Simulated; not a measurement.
The elements of this relaxed crystal are hidden behind letters.

```
lattice vectors (Å)
  -3.1513    3.1513    2.8152
   3.1513   -3.1513    2.8152
   3.1513    3.1513   -2.8152
fractional positions
X 0.6781 0.1781 0.8561
X 0.1781 0.3219 0.5000
X 0.3219 0.8219 0.1439
X 0.8219 0.6781 0.5000
Z 0.2500 0.2500 0.0000
Z 0.7500 0.7500 0.0000
```

Computed with DFT PBE, scalar-relativistic, plane waves, PAW. Settings of the last relaxation (6-atom cell): 420 eV, 10×10×10 k points, Gaussian smearing of 0.10 eV, no spin polarisation.

* Space group: I4/mcm (No. 140)
* Conventional cell: a = 6.303 Å, c = 5.630 Å
* Volume per atom: 18.64 Å³
* Density: 4.42 g/cm³
* Formation energy: −0.25 eV/atom
* Gap on the 10×10×10 mesh of the 6-atom cell: 0 eV (a metal)

Energies are uncorrected and count from the elements' standard states at the same level.

Q: X is a d-block element of period 4 and Z is a d-block element of period 4. Which elements are they?

A: X = Sc, Z = Co, so the formula is Sc2Co. Density times volume gives a mean mass of 4.42 × 18.64/1.6605 = 49.6 u per atom, and this set has 49.6 u. Sc is surrounded by 4 Co at 2.71 Å, 7 Sc at 3.09–3.28 Å and 4 Sc at 3.60 Å; around Co lie 8 Sc at 2.71 Å and 2 Co at 2.82 Å. Other sets within the hints have nearly the same mass, so mass alone doesn't settle it; this one was computed.

Trial moments died out on the coarse mesh, so the last step has no spin; another magnetic start might hold. Symmetry constrained the relaxation, so the result can be a saddle point.

Wall times with 6 atoms in the input, where recorded: PBE single point, 26 s; PBE cell relaxation, 3.8 min. They ran on one thread of Intel Xeon Platinum 8375C (Ice Lake). Launch command: `dft run input.yaml --threads 1 --pin off --max-ram 2560MiB --backend cpu --events-out ev --progress --plain --runs-dir out`. This isn't a like-for-like benchmark. The hosts were shared, so the times are rough. The program was a development build.
